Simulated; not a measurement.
**Pressure coefficients of CdTe**

```cif
data_structure
_symmetry_space_group_name_H-M 'F-43m'
_symmetry_Int_Tables_number 216
_cell_length_a 6.4100
_cell_length_b 6.4100
_cell_length_c 6.4100
_cell_angle_alpha 90.000
_cell_angle_beta 90.000
_cell_angle_gamma 90.000
_cell_volume 263.37
loop_
_atom_site_label
_atom_site_type_symbol
_atom_site_symmetry_multiplicity
_atom_site_Wyckoff_symbol
_atom_site_fract_x
_atom_site_fract_y
_atom_site_fract_z
_atom_site_occupancy
Cd1 Cd 4 a 0.00000 0.00000 0.00000 1
Te1 Te 4 c 0.25000 0.25000 0.25000 1
```

The runs use the primitive cell with vectors (0.000, 3.205, 3.205), (3.205, 0.000, 3.205), (3.205, 3.205, 0.000) Å, to which the k mesh refers.

Symmetry: F-43m, No. 216, cubic system. The conventional cell has a = 6.410 Å, b = 6.410 Å, c = 6.410 Å, α = 90.00°, β = 90.00°, γ = 90.00°. Cd (site symmetry -43m) is surrounded by 4 Te at 2.78 Å. Around Te (site symmetry -43m) lie 4 Cd at 2.78 Å.

The cell is COD entry 1010539, as deposited and not checked against the literature; nothing was relaxed. It differs from other determinations.

No spin–orbit coupling, which matters for the heavy atoms here.

Method: DFT, PBE, all-electron LAPW, scalar-relativistic.

The runs use a Γ-centred 9×9×9 k mesh, Fermi–Dirac smearing of 0.08 eV, basis error target 1 meV/atom, no spin polarisation.

The cell is scaled evenly with fractional coordinates held. Semilocal gaps are too small, but their slopes carry over better.

| V/V(cell) | P (GPa) | gap on the k mesh (eV) |
| --- | --- | --- |
| 0.9405 | 8.06 | 1.062 |
| 0.9800 | 5.40 | 0.935 |
| 1.0000 | 4.25 | 0.873 |
| 1.0200 | 3.22 | 0.813 |

Task: From the rows at 0.9800 and 1.0200, what is the bulk modulus at the cell's volume?

Result: B = −ΔP/Δln V = −[(3.22) − (5.40)]/0.04001 = 54.5 GPa. This is the modulus at 4.25 GPa, not at zero pressure.

Task: What are the gap's volume deformation potential and pressure coefficient?

Result: dEg/dln V = (0.813 − 0.935)/0.04001 = -3.05 eV, and dEg/dP = −(dEg/dln V)/B = 56 meV/GPa: pressure widens the gap.

Task: Predict the row at V/V(cell) = 1.0600. How far is a linear estimate of P off?

Result: P = 1.46 GPa, gap 0.697 eV. The linear estimate P(cell) − B ln(V/V(cell)) = 1.07 GPa misses by 0.39 GPa, since the modulus falls on expansion.

Run times: 5 timed runs behind this (inputs of 2 atoms) took 18 to 28 s of wall time each (median 20 s), on one thread of Arm Neoverse V2. Launch command: `dft run input.yaml --threads 1 --pin off --max-ram 2048MiB --backend cpu --events-out ev --progress --plain --runs-dir out`. The hosts were shared, and the program was a development build.
